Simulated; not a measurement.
SrTl: one input, then a changed one

The cell is COD entry 1540774, as deposited and not checked against the literature; nothing was relaxed. It is an old determination, and later ones may differ. The listed cell was then made from it by scaling, straining or moving an atom.

First run: DFT, PBE, all-electron LAPW, scalar-relativistic.

Command: `dft run input.yaml --threads 1 --pin off --max-ram 2048MiB --backend cpu --events-out ev --progress --plain --runs-dir out` The run took 28 s on 1 thread of Arm Neoverse V1 (shared host), peak memory 0.41 GiB.

```yaml
crystal:
  lattice:
    - [3.9922748934, 0.0, 0.0]
    - [0.0, 3.9922748934, 0.0]
    - [0.0, 0.0, 4.11264]
  atoms:
    - { symbol: Sr, position: [0.0, 0.0, 0.0] }
    - { symbol: Tl, position: [0.5, 0.5, 0.5] }
kpoints:
  mp_grid: { grid: [8, 8, 8] }
scf:
  occupations: { method: fermi_dirac, width: 0.05 }
hamiltonian:
  xc: pbe
  pseudopotentials: { kind: all_electron, lapw: { basis_error: 0.0005 } }
output:
  forces: true
  stress: true
  eigenvalues: true
```

Result: converged; pressure 1.69 GPa; 9 SCF iterations.

No spin–orbit coupling, which matters for the heavy atoms here.

The input is then changed:

```diff
@@ -5,6 +5,6 @@
     - [0.0, 0.0, 4.11264]
   atoms:
-    - { symbol: Sr, position: [0.0, 0.0, 0.0] }
-    - { symbol: Tl, position: [0.5, 0.5, 0.5] }
+    - { symbol: Sr, position: [0.0, 0.0, 0.0], spin: 2.0 }
+    - { symbol: Tl, position: [0.5, 0.5, 0.5], spin: 3.0 }
 kpoints:
   mp_grid: { grid: [8, 8, 8] }
@@ -18,3 +18,5 @@
   stress: true
   eigenvalues: true
+magnetization:
+  spin_polarized: true
```

**Question.** What does the second run give?

**Answer.** It converged; pressure 1.69 GPa; moment 0.00 μB; 19 SCF iterations.
